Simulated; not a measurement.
# MgO: Na on a Mg site

All numbers are calculated (PBEsol, collinear spin where a state has unpaired electrons to hold, no spin-orbit coupling; PAW set soft_2, 420 eV, k-mesh 2×2×2 shifted by half a step), not measured.

The relaxed host crystal (Kohn–Sham gap 4.62 eV over the whole zone):

```
CELL_PARAMETERS angstrom
0.00000 2.10702 2.10702
2.10702 0.00000 2.10702
2.10702 2.10702 0.00000
ATOMIC_POSITIONS crystal
Mg 0.00000 0.00000 0.00000
O 0.50000 0.50000 0.50000
```

Supercell of 32 atoms, rows of the matrix [[1,-3,1],[1,1,1],[-3,1,1]] times the cell vectors; Na on a Mg site at (0.000, 0.000, 0.000) in fractions of the cell above. Atoms are relaxed at the host's cell; charged cells sit in a uniform background.

Distances from the Na atom (Å), by shell of the perfect crystal:

```
shell  perfect crystal  charge 0  charge -1
  6 O             2.11      2.21       2.21
```

```csv
charge,moment of the cell (μB),moment on Na (μB),gap of the cell on the mesh (eV),carriers
0,1.00,0.00,0.00,in a band of the host or near its edge
-1,0.00,0.00,6.09,none in the bands
```

On this mesh the host's own supercell has a gap of 6.07 eV.

At charge 0 a carrier lies in a band of the host or at its edge (levels aligned by the semicore states), so it isn't shown to be bound to the defect (semilocal functionals spread carriers too far and can miss a bound one), and no level is taken from that state.

No formation energy is given for the neutral state, since the neutral cell holds a carrier in a band.

No transition between neighbouring charges can be given. Lowest charge for a Fermi level at mid gap: -1, at the conduction band bottom: -1 (among the charges 0, -1). With the Fermi level at the valence band top the state -1 costs 4.75 eV, and 2.44 eV with the Fermi level at mid gap, which lies 2.31 eV above the valence band top; atoms are taken from and to the elements' standard states.

Caveats: semilocal functionals make gaps too small, which shifts levels too; small supercell, so energies and levels can be off by tenths of an eV; the atoms kept the symmetry of the start, so a distorted state could lie lower; the program doubts the potential alignment, as is usual in cells this small.

Time and hardware: 6 of the runs behind this needed 0.66 to 16 s of wall time each (median 3.2 s), on 8 threads of Arm Neoverse V1. Among them: PBEsol cell relaxation (2 atoms), 1.6 s; PBEsol single point (32 atoms), 2.6 s; PBEsol phonon run, 4 s; PBEsol relaxation (2 runs, 32 atoms), 3.8 to 16 s each. Launch command: `dft run input.yaml --threads 8 --pin off --max-ram 16384MiB --backend cpu --events-out ev --progress --plain --runs-dir out`. Each time covers all that its run computed. The machines were shared, and the program was a development build.
